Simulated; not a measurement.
## How far is PAW off for NiTe$_{2}$?

```
CELL_PARAMETERS angstrom
3.86741 0.00000 0.00000
-1.93371 3.34928 0.00000
0.00000 0.00000 5.36185
ATOMIC_POSITIONS crystal
Ni 0.00000 0.00000 0.00000
Te 0.33333 0.66667 0.24192
Te 0.66667 0.33333 0.75808
```

Atom numbers follow the list: Ni1, Te2, Te3.

Structure from Materials Project entry mp-2578 (possibly hypothetical), not relaxed further.

Spin polarisation is left out, and whether a magnetic state lies lower isn't shown here.

Spin–orbit coupling is left out, though it moves levels of the heavy atoms by tenths of an eV or more.

All numbers are computed: DFT, r2SCAN, PAW with the program's default frozen-core files, scalar-relativistic; DFT, r2SCAN, all-electron PAW with datasets made for the crystal, scalar-relativistic; DFT, r2SCAN, all-electron LAPW, scalar-relativistic.

For PAW: a Γ-centred 12×12×8 k mesh, Fermi–Dirac smearing of 0.03 eV, cutoff 500 eV, no spin polarisation; the PAW files were made with PBE, and the program remakes their frozen cores for this functional. The crystal-made all-electron datasets (AE datasets) take a cutoff of 280 eV at this cell. LAPW targets a basis error of 1 meV/atom. The runs share mesh, smearing and spin set-up. Plane-wave (PAW) pressures include the program's estimate of the Pulay term.

Stress and pressure are positive in compression.

Spin–orbit coupling is left out, which moves gradients at and beside heavy atoms by some per cent and at worst by a factor of two.

In a metal, gradients converge slowly with the k mesh: the values move by tens of per cent from one mesh to another, at times in sign, so only the comparison on one mesh counts.

Levels count from the Fermi level.

| quantity | PAW | AE datasets | LAPW |
| --- | --- | --- | --- |
| pressure (GPa) | 0.14 | 0.14 | 0.14 |
| stress xx (GPa) | -0.03 | -0.03 | -0.03 |
| stress zz (GPa) | 0.48 | 0.48 | 0.48 |
| highest filled level at A (eV) | -0.334 | -0.336 | -0.336 |
| lowest empty level at A (eV) | 1.581 | 1.581 | 1.581 |
| highest filled level at L (eV) | -0.585 | -0.585 | -0.585 |
| lowest empty level at L (eV) | 0.540 | 0.539 | 0.539 |
| highest filled level at H (eV) | -2.038 | -2.037 | -2.037 |
| lowest empty level at H (eV) | 1.989 | 1.990 | 1.990 |
| field gradient Vzz at Ni1 (10²¹ V/m²) | 0.50 | 0.43 | – |
| field gradient Vzz at Te2 (10²¹ V/m²) | 10.04 | 10.51 | – |

PAW's pressure differs from the LAPW value by about 0.01 GPa or less.

Time and hardware: 3 timed runs behind this (inputs of 3 atoms) took 82 s to 2.7 min of wall time each, on one thread of Arm Neoverse V1. Launch command: `dft run input.yaml --threads 1 --pin off --max-ram 4096MiB --backend cpu --events-out ev --progress --plain --runs-dir out`. The hosts were shared with other jobs. The program was a development build.
